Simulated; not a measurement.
**ZnSnO3: the effect of functional**

ZnSnO3:

```
Sn Zn O
1.0
     2.67545    1.54467    4.74148
    -2.67545    1.54467    4.74148
     0.00000   -3.08934    4.74148
Sn Zn O
2 2 6
Direct
  0.50184 0.50184 0.50184
  0.00184 0.00184 0.00184
  0.78407 0.78407 0.78407
  0.28407 0.28407 0.28407
  0.39277 0.10711 0.71281
  0.71281 0.39277 0.10711
  0.10711 0.71281 0.39277
  0.21281 0.60711 0.89277
  0.60711 0.89277 0.21281
  0.89277 0.21281 0.60711
```

The cell comes from a database or a generator and needn't be the stable form of this composition.

Alike in all runs:

- Program: an electronic-structure code
- Task: band structure
- Potentials or basis: all-electron LAPW, scalar-relativistic
- Basis error allowed: 0.002 eV/atom
- k mesh: 6 × 6 × 6
- Occupations: fermi-dirac, width 0.05 eV
- Spin: no spin polarisation

```tsv
functional	cutoff	gap on the mesh (eV)	pressure (GPa)	largest force (eV/Å)
PBE	375 eV (chosen from the basis error)	?	?	?
LDA	374 eV (chosen from the basis error)	0.99	-12.4	0.10
PBEsol	374 eV (chosen from the basis error)	1.00	-7.1	0.05
```

Problem. What does the run with functional PBE give?

Solution. gap on the mesh 1.08 eV; pressure -0.8 GPa; largest force 0.04 eV/Å.

Caveats: spin-orbit coupling is left out, which moves the levels of the heavy elements.

Wall times with 10 atoms in the input: LDA band structure, 31 s; PBEsol band structure, 33 s; PBE band structure, 36 s. They ran on 8 threads of Intel Xeon Platinum 8488C (Sapphire Rapids). The times give a sense of scale, and aren't a controlled comparison. The hosts were shared, so the times are rough. The program was a development build.
